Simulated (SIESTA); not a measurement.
## CdO under changes of volume

One of the cells (16.468 Å³/atom); the others are scaled copies at fixed shape and fractional positions:

```
CELL_PARAMETERS angstrom
3.64389 0.00000 0.00000
-1.82195 3.15571 0.00000
0.00000 0.00000 5.72849
ATOMIC_POSITIONS crystal
Cd 0.33333 0.66667 0.99866
Cd 0.66667 0.33333 0.49866
O 0.33333 0.66667 0.38624
O 0.66667 0.33333 0.88624
```

Measurements of this composition are mostly on another form, of space group No. 225.

| Item | Value |
| --- | --- |
| Program | SIESTA 5.4.2 |
| Functional | LDA |
| Potentials or basis | PseudoDojo 0.4 standard (LDA files) |
| Basis | DZP (energy shift 0.003 Ry; two zetas on semicore shells) |
| Grid cutoff | 800 Ry |
| Energy shift | 0.003 Ry |
| k mesh | 8 × 8 × 5 |
| Occupations | fermi-dirac, width 0.05 eV |
| Spin | no spin polarisation |

```csv
volume (Å³/atom),energy over the lowest point (meV/atom),pressure (GPa),largest force (eV/Å)
15.480,0.87,1.8,0.027
15.809,0.00,-0.8,0.017
16.139,?,?,?
16.468,12.90,-5.2,0.004
16.797,25.58,-7.0,0.012
17.127,41.78,-8.7,0.021
17.456,61.15,-10.1,0.030
```

Q: What does the run at 16.139 Å³/atom give?

A: Energy over the lowest point 4.19 meV/atom; pressure -3.2 GPa; largest force 0.005 eV/Å.

Worked out: A Birch-Murnaghan fit of order 3 (a polynomial in V^(-2/3)) to the other rows has its minimum at 15.70 Å³/atom with B0 = V·E''(V) = 122 GPa and B' = 4.7 at fixed shape and positions, which overstates the stiffness. It gives 4.22 meV/atom at 16.139 Å³/atom, against the run's 4.19, and -dE/dV = -3.2 GPa, against -3.2.

Energies are extrapolated to zero smearing.

Caveats: the basis of atomic orbitals isn't converged, which shifts pressures, moduli and gaps.

Time and hardware: 7 timed runs behind this (LDA single point; inputs of 4 atoms) took 30 to 36 s of wall time each (median 32 s), on one thread of Arm Neoverse V1. Launch command of the longest: `siesta CdO.fdf > CdO.out 2>&1`. The hosts were shared with other jobs, which can slow a run.
